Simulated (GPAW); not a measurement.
Input of a GPAW 26.7.0 run:

run.py

```python
from ase import Atoms
from ase.filters import FrechetCellFilter
from ase.io import write
from ase.optimize import BFGS
from ase.units import GPa
from gpaw import GPAW, PW, setup_paths

setup_paths.insert(0, '.')

atoms = Atoms(['Ti', 'Ti', 'O'],
              cell=[[2.9194, 0.0, 0.0],
                    [-1.4597, 2.5282745638, 0.0],
                    [0.0, 0.0, 4.713]],
              scaled_positions=[[0.3333333333, 0.6666666667, 0.72126],
                                [0.6666666667, 0.3333333333, 0.27874],
                                [0.0, 0.0, 0.0]],
              pbc=True)

calc = GPAW(mode=PW(800),
            xc='PBEsol',
            kpts={'size': (7, 7, 4), 'gamma': True},
            occupations={'name': 'fermi-dirac', 'width': 0.05},
            nbands=29,
            convergence={'density': 1e-05, 'forces': 0.0001},
            maxiter=150,
            txt='gpaw.txt')
atoms.calc = calc
opt = BFGS(FrechetCellFilter(atoms, scalar_pressure=5 * GPa), trajectory='relax.traj', logfile='-')
done = opt.run(fmax=0.02, steps=60)
calc.write('gs.gpw')
write('result.traj', atoms)
print('Converged:', done)
print('Cell:', atoms.cell.cellpar().round(4))
print('Volume:', round(atoms.get_volume(), 4))
print(atoms.get_scaled_positions().round(5))
```

Potentials or basis: PAW data sets generated in the run's folder for this functional, pw.

Run with:

```sh
$ gpaw-setup -f PBEsol O Ti
$ OMP_NUM_THREADS=1 python run.py
```

(1) What does it give for the band gap on the k mesh?

(2) Estimate the relaxed volume.

(3) Estimate the relaxed cell.

Answers

(1) none (metal or under the smearing width).

(2) 11.66 Å³/atom.

(3) a = 2.932 Å, b = 2.932 Å, c = 4.700 Å, α = 90.00°, β = 90.00°, γ = 120.00°.

Caveat: the real-space grid changes only in steps as the cell moves; semilocal functionals often make such compounds metallic where correlation or magnetic order opens a gap, which also shifts bond lengths.

The PBEsol cell relaxation behind this (3 atoms in its input) took 2.6 min (wall time) on one thread of Arm Neoverse V2. The host was shared with other jobs.
